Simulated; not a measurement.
**An input for TiO$_{2}$**

System: TiO$_{2}$, a measured crystal structure (space group P4_2/mnm); the cell holds 6 atoms. Source: COD entry 9004142; the sample's temperature and pressure aren't taken into account, and it need not be the stable phase.

Level of theory: DFT, PBE, PAW, plane waves, scalar-relativistic.

```yaml
crystal:
  lattice:
    - [4.603, 0.0, 0.0]
    - [0.0, 4.603, 0.0]
    - [0.0, 0.0, 2.966]
  atoms:
    - { symbol: Ti, position: [0.0, 0.0, 0.0] }
    - { symbol: Ti, position: [0.5, 0.5, 0.5] }
    - { symbol: O, position: [0.3045, 0.3045, 0.0] }
    - { symbol: O, position: [0.1955, 0.8045, 0.5] }
    - { symbol: O, position: [0.6955, 0.6955, 0.0] }
    - { symbol: O, position: [0.8045, 0.1955, 0.5] }
hamiltonian:
  xc: pbe
  pseudopotentials: { kind: paw }
basis:
  ecutwfc: 420
kpoints:
  mp_grid: { grid: [4, 4, 6] }
scf:
  occupations: { method: fermi_dirac, width: 0.03 }
  lower_state_search: "off"
  algorithm: density_mixing
  max_iter: 80
  mixing: { algorithm: broyden, ndim: 8, beta: 2.0 }
output:
  forces: true
  stress: true
```

Gaps of semilocal functionals run low against measured ones.

Command:
```sh
dft run input.yaml --threads 2 --pin off --max-ram 5120MiB --backend cpu --events-out ev --progress --plain --runs-dir out
```

Machine: 2 threads of Arm Neoverse V2, with other jobs on the host.

Question: Does the program run this input?

Answer: No, it refuses it: invalid value for `scf.mixing.beta`: must be finite and in (0, 1]; got 2

Question: What has to change?

Answer: The setting at fault is “Broyden, β 2.0, history 8”: with the default settings (MSR1 mixing, preconditioner Resta) the same cell converges in 6 iterations, with a gap of 1.86 eV on the k-mesh. Changes that cure it: β lowered to 0.5 (7 iterations).
